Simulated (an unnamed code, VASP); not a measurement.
## CsH: VASP beside the unnamed code

```xyz
2
Lattice="3.8184 0.0000 0.0000 0.0000 3.8184 0.0000 0.0000 0.0000 3.8184" Properties=species:S:1:pos:R:3 pbc="T T T"
Cs    0.0020    0.0548   -0.0034
H     1.9132    1.9203    1.9248
```

The cell comes from a database or a generator and needn't be the stable form of this composition.

Alike in both runs: functional r2SCAN; k mesh 3 × 3 × 3; no spin polarisation.

The unnamed code relaxed the structure, and its values are those at the end. VASP's run is a single point on that final structure, the one shown.

|  | VASP | unnamed code |
| --- | --- | --- |
| version | VASP 6.6.1 | unnamed code |
| potentials or method | VASP PAW PBE potentials, release 64 (Cs_sv, H) | plane waves, PAW |
| plane-wave cutoff (eV) | 520 | 500 |
| occupations | gaussian, width 0.01 eV | fixed |
| valence electrons in the cell | 10 | 10 |

```csv
,VASP,unnamed code,unnamed code less VASP
gap on the k mesh at the Fermi level (eV),4.43,4.45,+0.012
rms of the force components (eV/Å),0.012,0.012,+0.0001
```

Caveats: the k mesh is coarse (spacing up to 0.55 Å⁻¹), so the values aren't converged; the PAW data sets were made with another functional, which shifts forces and pressure a little (VASP); spin-orbit coupling is left out, which moves the levels of the heavy elements; an odd mesh through Γ misses points on the zone boundary, where band edges often lie. r2SCAN opens gaps a little over a GGA but as a rule still falls short of measured ones.
